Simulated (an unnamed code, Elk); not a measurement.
Deep levels in MgS

```
CELL_PARAMETERS angstrom
0.00000 2.60165 2.60165
2.60165 0.00000 2.60165
2.60165 2.60165 0.00000
ATOMIC_POSITIONS crystal
Mg 0.00000 0.00000 0.00000
S 0.50000 0.50000 0.50000
```

Atoms are numbered in the order listed.

The cell is COD entry 9008672, as deposited and not checked against the literature; nothing was relaxed.

Level of theory: Elk 11.2.3 with local patches, DFT, PBE, all-electron APW+lo, Dirac cores, scalar-relativistic bands.

The runs use a Γ-centred 8×8×8 k mesh, Fermi–Dirac smearing of 0.0272 eV, R·Kmax = 8 on the mean sphere radius, lmax = 10, no spin polarisation; local orbitals for empty d or f shells were added to the species files; the unnamed code's LAPW agrees with Elk's plain run of this crystal within 0.15 eV in the gap (where the two part, Elk's levels and gaps are left out).

Levels are Kohn–Sham eigenvalues in eV below the valence-band top. Cores are solved by the Dirac equation on point nuclei, without Breit or QED terms; the bands are scalar-relativistic. These are initial-state values: measured binding energies are usually larger (except deep s levels of the heaviest atoms), while splittings and shifts carry over better.

Mg1 (sphere radius 2.20 bohr, 10.45 e inside): 1s 1254.47
S2 (sphere radius 2.20 bohr, 14.64 e inside): 1s 2397.6, 2s 203.79, 2p1/2 149.40, 2p3/2 148.14

Problem. What are the spin–orbit splittings of the core shells of S2?

Solution. 2p 1.3 eV.

Shifts from these values (positive: deeper below the valence-band top) under changes of the run:

| change | Mg1 1s (eV) | S2 1s (eV) | S2 2p3/2 (eV) |
| --- | --- | --- | --- |
| functional LDA | -6.38 | -8.79 | ? |
| volume scaled by 0.94 | -0.16 | -0.03 | +0.01 |
| volume scaled by 0.98 | -0.06 | -0.01 | 0.00 |
| volume scaled by 1.01 | +0.03 | 0.00 | 0.00 |
| volume scaled by 1.04 | +0.11 | +0.02 | 0.00 |
| volume scaled by 0.96 | -0.11 | -0.02 | +0.01 |
| volume scaled by 0.99 | -0.03 | 0.00 | 0.00 |
| volume scaled by 1.02 | +0.06 | +0.01 | 0.00 |
| volume scaled by 1.06 | ? | +0.03 | 0.00 |

Problem. What belongs in the row "functional LDA", column "S2 2p3/2 (eV)"?

Solution. -0.05.

Problem. Give the missing entry: row "volume scaled by 1.06", column "Mg1 1s (eV)".

Solution. +0.17.

Wall-clock times with 2 atoms in the input: unnamed code, 5.9 s on one thread (processor not recorded). Each time covers all that its run computed. Some hosts were shared, and the unnamed code was a development build.
